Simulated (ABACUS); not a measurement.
Crystal: Zr.

```
Zr
1.0
    -1.81000    1.81000    1.81000
     1.81000   -1.81000    1.81000
     1.81000    1.81000   -1.81000
Zr
1
Direct
  0.00000 0.00000 0.00000
```

This isn't the form of Zr at room conditions, which is hcp.

* Program: ABACUS 3.10.1
* Task: relaxation of cell and atoms
* Functional: SCAN
* Potentials or basis: SG15 ONCV 1.2 PBE
* Cutoff: 898 eV
* Density cutoff: 3592 eV
* Basis: plane waves
* k mesh: 7 × 7 × 7
* Occupations: fermi-dirac, width 0.05 eV
* Spin: no spin polarisation

At the start: pressure -1.9 GPa; volume 23.72 Å³/atom.

Question: How do energy, volume and symmetry change on relaxing?

Answer: Over 3 steps the energy falls by 3.2 meV/atom and the volume is 23.17 Å³/atom (-2.3 %); space group Im-3m (No. 229, to 0.05 Å).

The path:
```
step  energy change (eV)  largest force (eV/Å)  pressure (GPa)  volume (Å³)
   1              0.0000                0.0000           -1.87        23.72
   2             -0.0012                0.0000            1.52        22.75
   3             -0.0032                0.0000           -0.01        23.17
```

Final structure:
```cif
data_structure
_symmetry_space_group_name_H-M 'P 1'
_symmetry_Int_Tables_number 1
_cell_length_a 3.1108
_cell_length_b 3.1108
_cell_length_c 3.1108
_cell_angle_alpha 109.471
_cell_angle_beta 109.471
_cell_angle_gamma 109.471
_cell_volume 23.17
loop_
_atom_site_label
_atom_site_type_symbol
_atom_site_fract_x
_atom_site_fract_y
_atom_site_fract_z
_atom_site_occupancy
Zr1 Zr 0.00000 0.00000 0.00000 1
```

Caveat: the potentials were made for another functional, which shifts forces and pressure.

Cost: the SCAN cell relaxation behind this took 14 s of wall time on 4 MPI ranks of Intel Xeon Platinum 8375C (Ice Lake). The host was shared with other jobs.
